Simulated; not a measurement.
The system is SrO.

```
Sr O
1.0
     0.00000    2.56630    2.56630
     2.56630    0.00000    2.56630
     2.56630    2.56630    0.00000
Sr O
1 1
Direct
  0.50000 0.50000 0.50000
  0.00000 0.00000 0.00000
```

Base run:

- Program: an electronic-structure code
- Functional: PBEsol
- Potentials or basis: all-electron LAPW, scalar-relativistic
- Cutoff: 217 eV (chosen from the basis error)
- Basis error allowed: 0.001 eV/atom
- k mesh: 9 × 9 × 9
- Occupations: fermi-dirac, width 0.05 eV
- Spin: no spin polarisation

Its results: band gap on the k mesh 3.26 eV, indirect (least direct gap 3.34 eV); pressure -0.5 GPa.

Q: The run is repeated on the same cell with these changes: functional from PBEsol to r2SCAN. What comes out?

A: Band gap on the k mesh 3.85 eV, indirect (least direct gap 3.93 eV); pressure 1.5 GPa.

r2SCAN gives the wider gap, since meta-GGAs in the generalised Kohn-Sham scheme recover part of the derivative discontinuity.

Caveats: an odd mesh through Γ misses points on the zone boundary, where band edges often lie (some runs).

Wall times with 2 atoms in the input: PBEsol single point, 7.1 s; r2SCAN band structure, 11 s. They ran on one thread of Arm Neoverse V1. The times give a sense of scale, and aren't a controlled comparison. The hosts were shared with other jobs. The program was a development build.
